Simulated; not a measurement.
A run on an 8-atom cell of ZrS3 (P2_1/m) from a materials database left the output below. The starting cell comes from a relaxation with PBE-D3(BJ).

Starting structure:
```cif
data_structure
_symmetry_space_group_name_H-M 'P 1'
_symmetry_Int_Tables_number 1
_cell_length_a 5.0935
_cell_length_b 3.6106
_cell_length_c 8.8942
_cell_angle_alpha 90.000
_cell_angle_beta 97.049
_cell_angle_gamma 90.000
_cell_volume 162.33
loop_
_atom_site_label
_atom_site_type_symbol
_atom_site_fract_x
_atom_site_fract_y
_atom_site_fract_z
_atom_site_occupancy
Zr1 Zr 0.28335 0.75000 0.65622 1
Zr2 Zr 0.71665 0.25000 0.34378 1
S1 S 0.87868 0.75000 0.16439 1
S2 S 0.12132 0.25000 0.83561 1
S3 S 0.23767 0.25000 0.44403 1
S4 S 0.76233 0.75000 0.55597 1
S5 S 0.52909 0.25000 0.83056 1
S6 S 0.47091 0.75000 0.16944 1
```

Abridged output:
```
Pseudopotential: Zr, paw, valence charge 12, recommended cutoff 500 eV (meta_gga)
Pseudopotential: S, paw, valence charge 6, recommended cutoff 500 eV (meta_gga)
Functional definition: r2SCAN+rVV10
Crystal: 8 atoms, lattice volume = 162.335 Å³
Basis set: ecut = 500 eV, 4137 PW (Γ)
Bands: 38, of which v1, the nominal top of the filled ones, is band 30 counted from 1 (29 counted from 0)
Symmetry: 4 space group operations
Space group: P21/m (ITA 11)
k-points: 40 of 96
rVV10 density: all electrons in the spheres
preconditioner: auto → Resta (q_TF=auto, 2.311 Å⁻¹)  ε∞=5.5  [insulator: Δε(μ)=1.398 eV  σ=0.020 eV  ℏωp=19.3 eV]
SCF 1 converged in 7 iterations: F = -13830.085274 eV  dr2 = 6.29e-8
relax step 1: F+E_penalty+E_count = -13830.08527378 eV  max|allowed force component| = 2.280e-1 eV/Å  Δτ_max = 0.0000 Å  P = +1.469 GPa  Ω = 162.335 Å³
SCF 2 converged in 7 iterations: F = -13830.066255 eV  dr2 = 1.11e-7
relax step 2: F+E_penalty+E_count = -13830.06625535 eV  max|allowed force component| = 1.702e-1 eV/Å  Δτ_max = 0.0956 Å  P = -1.271 GPa  Ω = 173.692 Å³  (rejected)
SCF 3 converged in 10 iterations: F = -13830.111246 eV  dr2 = 3.50e-12
relax step 3: F+E_penalty+E_count = -13830.11124574 eV  max|allowed force component| = 7.736e-2 eV/Å  Δτ_max = 0.0332 Å  P = -0.182 GPa  Ω = 167.387 Å³
SCF 4 converged in 5 iterations: F = -13830.111980 eV  dr2 = 1.35e-7
relax step 4: F+E_penalty+E_count = -13830.11197978 eV  max|allowed force component| = 4.492e-2 eV/Å  Δτ_max = 0.0088 Å  P = -0.068 GPa  Ω = 167.559 Å³
SCF 5 converged in 5 iterations: F = -13830.112320 eV  dr2 = 6.74e-8
relax step 5: F+E_penalty+E_count = -13830.11232031 eV  max|allowed force component| = 1.595e-2 eV/Å  Δτ_max = 0.0074 Å  P = +0.025 GPa  Ω = 167.456 Å³
SCF 6 converged in 5 iterations: F = -13830.112364 eV  dr2 = 8.94e-9
relax step 6: F+E_penalty+E_count = -13830.11236388 eV  max|allowed force component| = 1.771e-3 eV/Å  Δτ_max = 0.0024 Å  P = +0.001 GPa  Ω = 167.445 Å³
SCF 7 converged in 5 iterations: F = -13830.113578 eV  dr2 = 5.02e-11
relax step 7: F+E_penalty+E_count = -13830.11357754 eV  max|allowed force component| = 1.761e-3 eV/Å  Δτ_max = 0.0000 Å  P = +0.003 GPa  Ω = 167.445 Å³  (SCF on a basis re-selected at this cell)
SCF converged after 5 iterations
Free energy (F): -13830.113578 eV
Fermi energy:    7.877359 eV
--- Per-component energies (eV) ---
  E_band       = -341.552561
  E_kinetic    = 1305.756453
  E_local      = -2958.452881
  E_nonlocal   = 325.189483
  E_hartree    = 1058.017452
  E_xc         = -858.208647
  E_vxc        = -991.331734
  E_paw        = -9597.068893
  E_vpaw       = -189.928171
  E_vtau       = 51.179537
  E_ewald      = -3104.358474
  E_core_change = -0.988084
--- Forces (eV/Å), atoms counted from 1 ---
  atom   1  Zr    -0.00176      0.00000    -0.00008
  atom   2  Zr      0.00176      0.00000      0.00008
  atom   3  S     -0.00064      0.00000      0.00051
  atom   4  S       0.00064      0.00000    -0.00051
  atom   5  S       0.00151      0.00000    -0.00033
  atom   6  S     -0.00151      0.00000      0.00033
  atom   7  S       0.00071      0.00000      0.00109
  atom   8  S     -0.00071      0.00000    -0.00109
--- Stress (GPa, compression-positive) ---
       -0.001939       0.000000       0.004342
        0.000000       0.003560       0.000000
        0.004342       0.000000       0.006902
  P = ⅓ Tr σ = 0.0028 GPa (0.028 kbar)
--- Relaxed structure (6 steps of the walk, 5 accepted, 1 SCFs on fresh bases) ---
  F+E_penalty+E_count = -13830.11357754 eV   max|allowed force component| = 1.761e-3 eV/Å
  cell:  # Å, volume = 167.4453 Å³
    - [5.151867, 0.000000, 0.005936]
    - [0.000000, 3.637887, 0.000000]
    - [-1.171217, 0.000000, 8.932923]
  atoms:
    - { symbol: Zr, position: [0.284727, 0.750000, 0.654600] }
    - { symbol: Zr, position: [0.715273, 0.250000, 0.345400] }
    - { symbol: S, position: [0.873667, 0.750000, 0.168400] }
    - { symbol: S, position: [0.126333, 0.250000, 0.831600] }
    - { symbol: S, position: [0.237432, 0.250000, 0.445509] }
    - { symbol: S, position: [0.762568, 0.750000, 0.554491] }
    - { symbol: S, position: [0.527196, 0.250000, 0.828399] }
    - { symbol: S, position: [0.472804, 0.750000, 0.171601] }
```

Q: Which of these blocks stood in the input: relax, gw, phonons, dielectric, magnetization (spin_orbit)?

A: relax. The relax steps with a changing cell volume need the relax block with cell.

Q: Which k mesh was typed?

A: 4×6×4, Γ-centred. Other answers can fit too; this one was computed.

Q: How were the bands filled?

A: With smearing of width σ = 0.02 eV (Fermi-Dirac in this run).

Command: `dft run input.yaml --threads 2 --pin off --max-ram 29491MiB --backend cpu --events-out ev --progress --plain --runs-dir out`. It took 110 s on 2 threads of AMD EPYC 7R13 Processor (Zen 3), on a shared host, load about 1.1 per core; peak host memory 1.2 GiB.

Calculated for a static, non-magnetic cell.
